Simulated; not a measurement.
Ti2AlC: competing structures

Level of theory: DFT PBE, scalar-relativistic, plane waves, PAW. All cells share a 420 eV cutoff and Γ-centred k meshes spaced at most about 0.3 Å⁻¹ (about 0.25 or finer for metals, 2π included). Spin is collinear in cells that carry moments; the others ran without spin or lost their moments.

Formation energies are uncorrected and refer to the elements' standard structures at the same level.

All energies are static (0 K, no zero-point motion). Only the structures computed here compete, so a lower one can exist. The reference form of C is held partly by dispersion forces, which this level lacks. Another magnetic order may lie lower.

Invented guesses and database cells were relaxed alike, and ends that match in structure, energy and magnetic state were merged. ΔE counts from the first row. Coordination counts Al or Ti atoms around C (for each partner element, those within 1.25 times its shortest distance or 1.15 times the sum of covalent radii, where it is the nearest in units of that sum or under 1.3). The ends were matched against large subsets of the Crystallography Open Database and the Materials Project, so a missing match doesn't prove that a structure is unreported.

| # | reached from | type and space group | atoms | Å³/atom | coordination | ΔE (meV/atom) | gap on mesh (eV) | moments | in databases |
| --- | --- | --- | --- | --- | --- | --- | --- | --- | --- |
| 1 | a Materials Project cell | MAX phase (211), P6_3/mmc (No. 194) | 8 | 14.0 | C 6 | 0 | 0.00 | none | Materials Project |
| 2 | random cell | P4mm (No. 99) | 4 | 15.6 | C 5 | 562 | 0.00 | none | no match |
| 3 | random cell | P4/mmm (No. 123) | 4 | 13.2 | C 8 | 589 | 0.00 | parallel, 0.4 μB | no match |
| 4 | random cell | P4/mmm (No. 123) | 4 | 14.0 | C 6 | 1039 | 0.00 | none | no match |
| 5 | random cell | Amm2 (No. 38) | 4 | 15.2 | C 3 | 1275 | 0.00 | none | no match |

The lowest: Space group P6_3/mmc (No. 194), hexagonal, a = 3.066 Å, c = 13.742 Å. Around Ti lie 3 C at 2.11 Å, 9 Ti at 2.89–3.07 Å and 3 Al at 2.89 Å; around Al lie 6 Ti at 2.89 Å and 6 Al at 3.07 Å; around C lie 6 Ti at 2.11 Å. Its energy over the elements is −0.71 eV/atom. A negative formation energy is needed for stability but isn't enough: competing phases decide. Materials Project cells can be hypothetical, and an observed structure of this formula, if there is one, may be missing.

Space group P6_3/mmc (No. 194). a = 3.066 Å, b = 3.066 Å, c = 13.742 Å, α = 90.00°, β = 90.00°, γ = 120.00°
```csv
atom,site,symmetry,x,y,z
Ti,4f,3m.,0.3333,0.6667,0.0833
Al,2d,-6m2,0.3333,0.6667,0.7500
C,2a,-3m.,0.0000,0.0000,0.0000
```

The second: Space group P4mm (No. 99), tetragonal, a = 2.936 Å, c = 7.224 Å. Ti on its first site is surrounded by 4 C at 2.09 Å, 4 Ti at 2.94 Å, 1 Al at 3.03 Å and 4 Ti at 3.14 Å; Ti on its second site is surrounded by 1 C at 2.12 Å, 4 Al at 2.77 Å, 4 Ti at 2.94 Å and 4 Ti at 3.14 Å; around Al lie 4 Ti at 2.77 Å, 4 Al at 2.94 Å and 1 Ti at 3.03 Å; C is surrounded by 5 Ti at 2.09–2.12 Å. Counting Al or Ti atoms around C, the first has C 6 and the second has C 5. Cells relaxed within their symmetry can be saddle points. Some candidate types were left out of the draw beforehand, so a known form may be missing.
